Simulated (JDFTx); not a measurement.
**TlBr under changes of volume**

One of the cells (31.522 Å³/atom); the others are scaled copies at fixed shape and fractional positions:

```
Tl Br
1.0
     3.98000    0.00000    0.00000
     0.00000    3.98000    0.00000
     0.00000    0.00000    3.98000
Tl Br
1 1
Direct
  0.00000 0.00000 0.00000
  0.50000 0.50000 0.50000
```

| Item | Value |
| --- | --- |
| Program | JDFTx 1.7.0 (patched build) |
| Functional | LDA |
| Potentials or basis | PseudoDojo-SR-LDA-0.4.1-standard |
| Cutoff | 844 eV |
| Density cutoff | 6748 eV |
| k mesh | 7 × 7 × 7 |
| Occupations | fermi-dirac, width 0.05 eV |
| Spin | no spin polarisation |

```csv
volume (Å³/atom),energy over the lowest point (meV/atom),pressure (GPa),gap on the mesh (eV)
29.631,0.00,-1.4,2.06
30.262,?,?,?
30.892,15.12,-2.4,2.11
31.522,25.29,-2.8,2.14
32.153,36.90,-3.1,2.16
32.783,49.76,-3.4,2.18
33.414,63.68,-3.7,2.21
```

Problem. What does the run at 30.262 Å³/atom give?

Solution. Energy over the lowest point 6.61 meV/atom; pressure -1.9 GPa; gap on the mesh 2.09 eV.

Worked out: A Birch-Murnaghan fit of order 3 (a polynomial in V^(-2/3)) to the other rows has no minimum within the range. It gives 6.61 meV/atom at 30.262 Å³/atom, against the run's 6.61, and -dE/dV = -1.9 GPa, against -1.9. A straight line through the other rows of the gap, of slope 1.23 eV per unit of ln V (its deformation potential), gives 2.09 eV, against the run's 2.09.

Energies are extrapolated to zero smearing.

Caveats: spin-orbit coupling is left out, which as a rule narrows the gap of such compounds by several tenths of an eV; an odd mesh through Γ misses points on the zone boundary, where band edges often lie.

Time and hardware: 7 timed runs behind this (LDA equation of state; inputs of 2 atoms) took 19 to 22 s of wall time each (median 20 s), on one thread of Intel Xeon 6975P-C (Granite Rapids). Launch command: `jdftx -c 1 -i TlBr.in -o TlBr.out`. The hosts were shared with other jobs.
